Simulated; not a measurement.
Density of states of YCu (Pm-3m, a = 3.463 Å, b = 3.463 Å, c = 3.463 Å, α = 90.00°, β = 90.00°, γ = 90.00°), in states per eV and primitive cell, averaged over bins of 0.4 eV. Level of theory: DFT r2SCAN, scalar-relativistic, plane waves, PAW.

Cutoff 500 eV; k points 12×12×12 on the computed 2-atom cell (Γ-centred); Gaussian smearing, width 0.10 eV; no spin polarisation.

The cell is relaxed at this level. The states (both spins) are summed by tetrahedra on a 18×18×18 mesh at the self-consistent density. Energies are bin centres; the table starts no lower than −8 eV and ends at 6 eV, or lower where the solved bands end.

It is a metal at this level.

```tsv
E − E_F (eV)	total	Y 4d	Cu 3d	Y 5s	Cu 4s
-6.65	0.07	0.00	0.00	0.04	0.03
-6.25	0.15	0.00	0.00	0.08	0.06
-5.85	0.21	0.00	0.00	0.10	0.09
-5.45	0.28	0.01	0.00	0.12	0.12
-5.05	0.37	0.03	0.01	0.15	0.16
-4.65	0.53	0.07	0.05	0.16	0.22
-4.25	1.59	0.45	0.44	0.17	0.49
-3.85	1.43	0.40	0.62	0.06	0.32
-3.45	7.47	0.68	6.51	0.18	0.07
-3.05	14.16	0.47	13.44	0.06	0.13
-2.65	2.25	0.21	1.75	0.10	0.16
-2.25	1.55	0.38	0.86	0.04	0.25
-1.85	0.32	0.12	0.09	0.05	0.05
-1.45	0.62	0.35	0.08	0.10	0.04
-1.05	1.15	0.71	0.11	0.18	0.04
-0.65	1.46	0.88	0.14	0.23	0.04
-0.25	1.27	0.79	0.12	0.15	0.04
0.15	1.09	0.73	0.09	0.05	0.03
0.55	2.54	1.91	0.18	0.01	0.04
0.95	1.48	1.22	0.06	0.00	0.04
1.35	0.38	0.32	0.01	0.00	0.01
1.75	1.95	1.66	0.06	0.05	0.04
2.15	1.64	1.39	0.04	0.11	0.03
2.55	1.85	1.47	0.04	0.14	0.06
2.95	1.75	1.31	0.04	0.14	0.08
3.35	1.51	1.07	0.04	0.14	0.09
3.75	2.29	1.82	0.07	0.10	0.04
4.15	1.74	1.29	0.04	0.05	0.06
4.55	1.19	0.90	0.02	0.03	0.03
4.95	0.62	0.51	0.01	0.02	0.02
5.35	0.53	0.15	0.00	0.06	0.14
5.75	0.67	0.18	0.00	0.10	0.16
```

The columns after the total are the main Löwdin projections on the occupied valence shells of the potentials; 1 other is left out. The rest of the total lies in those, in shells that are empty in the free atom, which aren't projected, and between the atoms.

Whether YCu exists in this form wasn't checked.

Cost: 1 run of about 0.56 core-minutes, on Arm Neoverse V1 (shared hosts).